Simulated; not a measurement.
# Ag₂O

Computed with an electronic-structure code (plane waves, PAW, 420 eV cutoff): PBEsol, scalar-relativistic, no spin polarisation, 12×12×6 k-mesh, Gaussian smearing of 0.05 eV; PAW files: the program's generated set soft_2.

```
Ag O
1.0
     3.08439    0.00000    0.00000
    -1.54220    2.67116    0.00000
     0.00000    0.00000    4.98177
Ag O
2 1
Direct
  0.33333 0.66667 0.29078
  0.66667 0.33333 0.70922
  0.00000 0.00000 0.00000
```

The chain of runs began from a cell as deposited in COD, expanded in volume. Of that entry: the entry's cell lengths or inner coordinates differ somewhat from later room-temperature determinations. The relaxed cell keeps the space group but stands far from the database's in volume, proportions or bond lengths, so the results may not describe the measured structure. The database's entry of this formula in the relaxed cell's space group, P-3m1, has axes of 3.072 × 3.072 × 4.941 Å and 13.46 Å³/atom (1963), the relaxed one 3.084 × 3.084 × 4.982 Å and 13.68.

Path: Γ–M–K–Γ–A–L–H–A | L–M | H–K, with Γ = (0.000, 0.000, 0.000), M = (0.500, 0.000, 0.000), K = (0.333, 0.333, 0.000), A = (0.000, 0.000, 0.500), L = (0.500, 0.000, 0.500), H = (0.333, 0.333, 0.500) in reciprocal vectors of the calculation's cell.

Bands as a text map, energy in eV from the Fermi level (dashes), each leg drawn with the same width:
```
  3.71 |           *            *                *                         
  3.43 |          *    *                        *  *   *                   
  3.14 |                         *    *        *                           
  2.86 |         *                            *                            
  2.57 |       **                 *        ***      *   * *********        
  2.29 |                           * *    *                                
  2.00 |                            *    *           *   *                 
  1.71 |      *         *                                                  
  1.43 |                                *             *                    
  1.14 |                                                                   
  0.86 |                               *                                   
  0.57 |     *                                         *                   
  0.29 |**           **     ***       *  ****             ***            **
  0.00 |-***--------*--*-****--***-----**----*---------------*---------**--
 -0.29 |    *      *    *         *****       *         **    **     **    
 -0.57 |  *  **   *      * *         *         * **   ***       *  **      
 -0.86 |   *   ***      ***        **          **  ***   *       **        
 -1.14 |      *   **   *          *   *     *** *     **      ***          
 -1.43 |   ***   ******   *      *        **     * ***    ****         ****
 -1.71 |    *   *      *** *           * *      *** *        ****  ****    
 -2.00 |  ** ***           *    *       *     ** **         *    *****     
 -2.29 | ** ********        * **    *   *********  ***   **********   **   
 -2.57 |* ********************   *** ******   ***********    **************
 -2.86 | *  **    ******** ** ***********     ****** *****    *    ********
 -3.14 |*****             ***********  ** *****     *  * *****             
 -3.43 |**********        *******    * ********      *  * *********        
 -3.71 |  *       **           ****  ********  *** ****** ****             
 -4.00 |**          *   *******    ***** *  ********  ****    **   ****    
        Γ      M      K      Γ      A      L      H      AL       MH      K
```

Problem. By these bands, is it a metal or an insulator, and if it has a gap, where are the band edges on this path?

Solution. A metal: bands cross the Fermi level.

It ran for 13 s on 4 threads of Arm Neoverse N1, with other jobs on the host, peak memory 0.5 GiB.
